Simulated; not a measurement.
**P on a Si site in Si**

These are results of DFT LDA, scalar-relativistic, plane waves, PAW, not measurements. (420 eV cutoff, 3×3×3 k-mesh, Gaussian smearing of 0.02 eV, collinear spin in charge 0 alone)

Host crystal, relaxed:

```
CELL_PARAMETERS angstrom
0.00000 2.70097 2.70097
2.70097 0.00000 2.70097
2.70097 2.70097 0.00000
ATOMIC_POSITIONS crystal
Si 0.75000 0.75000 0.75000
Si 0.50000 0.50000 0.50000
```

Supercell of 32 atoms, rows in host cell vectors: 1 1 1; 1 1 -3; -3 1 1. Atoms relax at the host's cell from a start displaced at random by 0.06 Å near the defect, so other minima may exist. The cell is small, so energies carry finite-size errors of tenths of an eV. The host's Kohn–Sham gap is 0.44 eV. Charged cells are corrected for image charges with the computed static dielectric tensor (mean 13.3) and aligned with the host's potential at far atoms (alignment terms reach 0.02 eV; the program doubts the alignment in some charges, where it is up to 0.02 eV). No band-filling term is added, and the Fermi level counts from the host's valence band top.

Starting moments were lost in some runs.

Defect: P on a Si site set at (0.750, 0.750, 0.750) of the host cell. Before relaxation its nearest neighbours are 4 Si at 2.34 Å.

| charge | over the neutral state (eV) | moment (μB) | largest move (Å) | atoms near the site |
| --- | --- | --- | --- | --- |
| +1 | -0.42 | 0.00 | 0.02 | 2 Si at 2.32 Å, 2 Si at 2.33 Å |
| 0 | 0.00 | 0.00 | 0.02 | 4 Si at 2.32 Å |

Among the charges computed the stable one is +1 at the valence band top, changing to 0 at 0.42 eV. In charge 0 the cell has partly filled bands: a level of the defect may be part filled, the carrier may sit in the host's bands, or levels may cross between the k points, so transitions that involve it are doubtful.

Cost: 3 runs of about 37 core-minutes in all, on Intel Xeon Processor @ 2.10GHz (Emerald Rapids) (shared hosts).